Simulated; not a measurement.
LiVSe2 (P-3m1); no U.

```
CELL_PARAMETERS angstrom
3.53423 0.00000 0.00000
-1.76711 3.06073 0.00000
0.00000 0.00000 6.45916
ATOMIC_POSITIONS crystal
Li 0.00000 0.00000 0.50000
V 0.00000 0.00000 0.00000
Se 0.33333 0.66667 0.23327
Se 0.66667 0.33333 0.76673
```

The geometry is a structure from the Materials Project, held fixed and not relaxed.

Functional, mesh and filling: PBE, 9×9×5 k mesh, Fermi–Dirac smearing of 0.05 eV. LAPW is all-electron LAPW. Site moments are integrated in spheres about the atoms. Start moments (μB): V2 2.

Iteration by iteration:

| iteration | Harris–Foulkes energy less the last (meV) | density residual (eV) | M (μB) | ∫|m| (μB) |
| --- | --- | --- | --- | --- |
| 1 | -2.114 | 4.1e-01 | 1.7647 | 1.9219 |
| 2 | -2.281 | 3.3e-01 | 1.8584 | 2.0434 |
| 3 | -1.489 | 1.4e-01 | 1.9347 | 2.1333 |
| 4 | 1.180 | 3.5e-02 | 1.9862 | 2.2559 |
| 5 | 3.542 | 7.6e-03 | 1.9811 | 2.2248 |
| 6 | -0.109 | 1.1e-03 | 1.9797 | 2.2265 |
| 7 | 0.035 | 3.2e-04 | 1.9805 | 2.2265 |
| 8 | 0.000 | 5.2e-05 | 1.9797 | 2.2217 |
| 9 | 0.002 | 7.7e-06 | 1.9793 | 2.2201 |
| 10 | 0.000 | 5.6e-07 | 1.9792 | 2.2201 |
| 11 | 0.000 | 2.1e-07 | 1.9793 | 2.2204 |
| 12 | 0.000 | 1.1e-08 | 1.9793 | 2.2203 |
| 13 | 0.000 | 3.1e-09 | 1.9793 | 2.2203 |

Site moments (μB): Li1 0.01, V2 1.84, Se3 -0.04, Se4 -0.04. Cell moment 1.98 μB.

The magnetic state is the one that this cell and start allow. It needn't be the compound's measured order, which may need a larger cell or be absent.

Timing: the run behind this (4 atoms in its input) took 51 s of wall time on 2 threads of Arm Neoverse V1, with a peak memory of 0.78 GiB. The command was `dft run input.yaml --threads 2 --pin off --max-ram 6144MiB --backend cpu --events-out ev --progress --plain --runs-dir out`. The host was shared with other jobs. The program was a development build.
